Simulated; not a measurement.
Debugging a calculation of NbP2

Someone meant to compute NbP2 with PBEsol, plane waves and PAW and wrote this input.

```yaml
crystal:
  lattice:
    - [8.3979495314, -3.1215736126, 0.0]
    - [8.3979495314, 3.1215736126, 0.0]
    - [-6.9584325613, 0.0, 12.5154603617]
  atoms:
    - { symbol: Nb, position: [0.84014981, 0.84014981, 0.79883344] }
    - { symbol: Nb, position: [0.15985019, 0.15985019, 0.20116656] }
    - { symbol: P, position: [0.59729157, 0.59729157, 0.90151873] }
    - { symbol: P, position: [0.40270843, 0.40270843, 0.09848127] }
    - { symbol: P, position: [0.13267672, 0.13267672, 0.52639047] }
    - { symbol: P, position: [0.86732328, 0.86732328, 0.47360953] }
basis:
  ecutwfc: 420
kpoints:
  mp_grid: { grid: [4, 4, 2] }
hamiltonian:
  xc: pbesol
scf:
  occupations: { method: gaussian, width: 0.1 }
  max_iter: 94
output:
  forces: true
  stress: true
  eigenvalues: true
```

Command:

```bash
dft run input.yaml --threads 1 --pin off --max-ram 2560MiB --backend cpu --events-out ev --progress --plain --runs-dir out
```

The program printed (HF is the Harris–Foulkes energy, dr2 the density residual in eV):

```text
band count auto-derived: 31, from the close of a first SCF at 29 (N_el = 46.0; filled up to band 23; 29 by the electrons, moments and atoms)
Pseudopotential: Nb, paw, valence charge 13, recommended cutoff 420 eV (normal)
Pseudopotential: P, paw, valence charge 5, recommended cutoff 420 eV (normal)
Crystal: 6 atoms, lattice volume = 656.181 Å³
Basis set: ecut = 420 eV, 12797 PW (Γ), exchange–correlation on 120×120×192 points (8 copies of the dense FFT grid, shifted against one another)
Bands: 29, of which v1, the nominal top of the filled ones, is band 23 counted from 1 (22 counted from 0)
Symmetry: 4 space group operations
Space group: C2/m (ITA 12), of the structure as read, at distance tolerance 8.7e-5 Å
k-points: 14 of 32
PAW frozen core: Nb, regenerated for the run's functional, and the local potential with it (the file was generated under x = pbe(κ = 0.804, μ = 0.2195), c = pbe(β = 0.0667))
PAW frozen core: P, regenerated for the run's functional, and the local potential with it (the file was generated under x = pbe(κ = 0.804, μ = 0.2195), c = pbe(β = 0.0667))
Initial density: superposition of atomic densities, corrected by the library's trained network
SCF iter   1: HF=-11913.730427 eV  Δρ=5.36e-3  dr2=5.13e-1
SCF iter   2: HF=-11913.721447 eV  Δρ=7.63e-3  dr2=3.40e-1
SCF iter   3: HF=-11913.719222 eV  Δρ=6.91e-3  dr2=2.94e-1
SCF iter   4: HF=-11913.697491 eV  Δρ=3.01e-3  dr2=1.65e-1
   ...
SCF iter  14: HF=-11913.696021 eV  Δρ=8.26e-6  dr2=4.35e-7
SCF iter  15: HF=-11913.696021 eV  Δρ=3.84e-6  dr2=1.00e-7
SCF iter  16: F=-11913.696021 eV  HF=-11913.696021 eV  Δρ=1.32e-6  dr2=1.57e-8
SCF 1, on 29 bands, converged in 16 iterations: F = -11913.696021 eV; the run's SCF on all bands comes behind
The result of the SCF on 29 bands, without a stress, told ahead of the SCF on all bands, whose result is the run's:
SCF converged after 16 iterations
Free energy (F): -11913.696021 eV
E sigma→0 (E₀):  -11913.545083 eV
Entropy (-TS):   -0.301876 eV (-50.313 meV/atom)
Fermi energy:    -2.292587 eV
--- Forces (eV/Å), atoms counted from 1 ---
  atom   1  Nb     0.08388206    -0.00000000     0.03784372
  atom   2  Nb    -0.08388206     0.00000000    -0.03784372
  atom   3  P     -0.36362798    -0.00000000     0.29186298
  atom   4  P      0.36362798     0.00000000    -0.29186298
  atom   5  P     -0.20564719    -0.00000000     0.09635429
  atom   6  P      0.20564719     0.00000000    -0.09635429
```

Question: Which fault does the input hold?
A. Lattice vectors in bohr read as angstrom
B. Two atoms' positions swapped
C. A smearing that washes the moments out
D. An unconverged density accepted at the iteration limit
E. Spin-orbit coupling without non-collinear spin

Answer: A. Every length is 1.89 times too long, so the atoms are nearly free. The cure is the vectors in angstrom.

Mended input, as a difference (which also takes the mesh and iteration limit of the reference run):

```diff
 crystal:
   lattice:
-    - [8.3979495314, -3.1215736126, 0.0]
-    - [8.3979495314, 3.1215736126, 0.0]
-    - [-6.9584325613, 0.0, 12.5154603617]
+    - [4.4440017392, -1.6518649596, 0.0]
+    - [4.4440017392, 1.6518649596, 0.0]
+    - [-3.6822424675, 0.0, 6.6228937678]
 kpoints:
-  mp_grid: { grid: [4, 4, 2] }
+  mp_grid: { grid: [12, 12, 6] }
 scf:
-  max_iter: 94
```

With the mended input the run converges and gives a pressure of -5.49 GPa, a largest force of 0.319 eV/Å, no gap. The faulty run's energy lay 7.04 eV per atom higher.

The mended run took 36 s on 1 thread of Intel(R) Xeon(R) Processor @ 2.70GHz, on a shared host, peak memory 0.73 GiB.